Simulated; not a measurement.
Set up this calculation, as the native input.

| Property | Result |
| --- | --- |
| Task | single point |
| Functional | PBE |
| Potentials or basis | built-in PAW |
| Cutoff | 420 eV (not typed: the program's choice for these potentials) |
| k mesh | 10 × 10 × 10 |
| Occupations | fermi-dirac, width 0.05 eV |
| Spin | no spin polarisation |

The system is Hf3N2.

```
CELL_PARAMETERS angstrom
1.59943 0.92343 7.75484
-1.59943 0.92343 7.75484
0.00000 -1.84686 7.75484
ATOMIC_POSITIONS crystal
Hf 0.98666 0.99099 0.02441
Hf 0.20131 0.22921 0.23060
Hf 0.78016 0.77106 0.78335
N 0.38342 0.39887 0.38646
N 0.60925 0.61460 0.61245
```

The cell comes from a database or a generator and needn't be the stable form of this composition.

The cell isn't the ideal one: atoms moved at random, drawn with an rms of 0.05 Å.

These files were run (other wordings do the same):

input.yaml

```yaml
crystal:
  lattice:
    - [1.5994260774, 0.9234290763, 7.7548432223]
    - [-1.5994260774, 0.9234290763, 7.7548432223]
    - [0.0, -1.8468581527, 7.7548432223]
  atoms:
    - { symbol: Hf, position: [-0.013337, -0.009012, 0.024407] }
    - { symbol: Hf, position: [0.201305, 0.229214, 0.2306] }
    - { symbol: Hf, position: [0.780159, 0.771057, 0.783353] }
    - { symbol: "N", position: [0.383424, 0.398873, 0.386462] }
    - { symbol: "N", position: [0.609251, 0.614595, 0.612449] }
hamiltonian:
  xc: pbe
  pseudopotentials: { kind: paw }
kpoints:
  mp_grid: { grid: [10, 10, 10] }
scf:
  occupations: { method: fermi_dirac, width: 0.05 }
output:
  forces: true
  stress: true
  eigenvalues: true
```

Potentials or basis: built-in PAW.

Run with:

```console
$ dft run input.yaml --threads 2 --pin off --max-ram 5120MiB --backend cpu --events-out ev --progress --plain --runs-dir out
```

It gave:

| Property | Result |
| --- | --- |
| Pressure | 5.5 GPa |
| Largest force | 0.813 eV/Å |
| Band gap on the k mesh | none (metal or under the smearing width) |

Caveat: the pressure holds a Pulay correction of +0.3 GPa for the finite cutoff.

It took 97 s on 2 threads of Arm Neoverse V1 (shared host), peak memory 1.4 GiB.
